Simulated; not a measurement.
Sn2Pt:

```
CELL_PARAMETERS angstrom
0.00000 3.21250 3.21250
3.21250 0.00000 3.21250
3.21250 3.21250 0.00000
ATOMIC_POSITIONS crystal
Pt 0.00000 0.00000 0.00000
Sn 0.75000 0.75000 0.75000
Sn 0.25000 0.25000 0.25000
```

Base run:

| Quantity | Value |
| --- | --- |
| Program | unnamed code |
| Functional | BLYP |
| Potentials or basis | built-in PAW |
| Cutoff | 420 eV |
| Density cutoff | 1680 eV |
| k mesh | 7 × 7 × 7 |
| Occupations | fermi-dirac, width 0.05 eV |
| Spin | no spin polarisation |

Its results: band gap on the k mesh none (metal or under the smearing width); pressure 13.1 GPa.

After a change of settings the same cell gave: band gap on the k mesh none (metal or under the smearing width); pressure 1.7 GPa. Which change was it?
A. functional from BLYP to r2SCAN; cutoff from 420 eV to 500 eV; density cutoff from 1680 eV to 2000 eV
B. functional from BLYP to LDA
C. functional from BLYP to r2SCAN; cutoff from 420 eV to 500 eV; density cutoff from 1680 eV to 2000 eV; spin from no spin polarisation to spin-orbit coupling, no magnetisation; potential files from those of the base run to others of the same set
D. functional from BLYP to PBEsol

D.

PBEsol binds more tightly than BLYP, so the same cell stands under less pressure.

Caveats: the PAW data sets come from PBE, with cores solved anew for the run's functional, which leaves a small shift of forces and pressure; the potentials were made for another functional, which shifts forces and pressure (some runs).

Not every run made on this cell is shown here.

Run times: 7 timed runs behind this (inputs of 3 atoms) needed 4.3 to 65 s of wall time each (median 10 s), on 1 to 2 threads of various Arm Neoverse and Intel Xeon processors. For example: PBEsol band structure, 4.3 s on 2 threads; r2SCAN band structure with spin-orbit coupling, 65 s on 2 threads. The times give a sense of scale, and aren't a controlled comparison. The hosts were shared with other jobs. The program was a development build.
